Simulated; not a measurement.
## Ga: from pressures at one cell to lattice constants

```yaml
crystal:
  lattice:
    - [1.45000, -4.06500, 0.00000]
    - [1.45000, 4.06500, 0.00000]
    - [0.00000, 0.00000, 3.17000]
  atoms:
    - { symbol: Ga, position: [0.86700, 0.13300, 0.25000] }
    - { symbol: Ga, position: [0.13300, 0.86700, 0.75000] }
```

The cell is a measured one (Crystallography Open Database entry 9012485); the temperature and pressure of the measurement aren't taken into account, and nothing was relaxed.

All-electron LAPW, scalar-relativistic.

Sampling and basis: a Γ-centred 15×15×13 k mesh, Fermi–Dirac smearing of 0.05 eV, basis error target 0.25 meV/atom, no spin polarisation.

With PBE, a Birch–Murnaghan fit over five volumes gives V0 = 19.27 Å³/atom, B0 = 46.4 GPa and B0′ = 5.56. At the listed cell (18.68 Å³/atom) the functionals give these pressures:

```
functional  P (GPa)
       PBE     1.57
       LDA    -3.87
    PBEsol    -1.98
    r²SCAN    -1.61
```

Task: Taking the stiffness at this cell, B = B0 + B0′P = 55.1 GPa, to hold for all functionals, estimate each one's zero-pressure volume for this shape.

Result: Murnaghan's form from the cell, V0 = V (1 − B0′P/B)^(−1/B0′), gives LDA 17.61, PBEsol 18.08, r²SCAN 18.19 Å³/atom, against 19.27 for PBE; in length, LDA -3.0 %, PBEsol -2.1 %, r²SCAN -1.9 % from PBE. Each functional's own stiffness differs, by 20 to 30 % at times, and the shifts of volume are uncertain by as much.

Task: A second LDA run at V/V(cell) = 0.96 gives -1.88 GPa. Use both LDA points to improve its estimate.

Result: The mean modulus over that step is −ΔP/Δln V = 49 GPa. A Murnaghan curve with the same B0′ through both points has B0 = 65 GPa and V0 = 17.38 Å³/atom, which replaces the first estimate of 17.61.

Task: A second PBEsol run at V/V(cell) = 0.96 gives 0.26 GPa. Use both PBEsol points to improve its estimate.

Result: The mean modulus over that step is −ΔP/Δln V = 55 GPa. A Murnaghan curve with the same B0′ through both points has B0 = 60 GPa and V0 = 18.02 Å³/atom, which replaces the first estimate of 18.08.

Run times: 10 timed runs behind this (inputs of 2 atoms) took 94 s to 2.2 min of wall time each (median 1.8 min), on one thread of Arm Neoverse V2 (where recorded). Launch command: `dft run input.yaml --threads 1 --pin off --max-ram 2048MiB --backend cpu --events-out ev --progress --plain --runs-dir out`. Some hosts were shared, and the program was a development build.
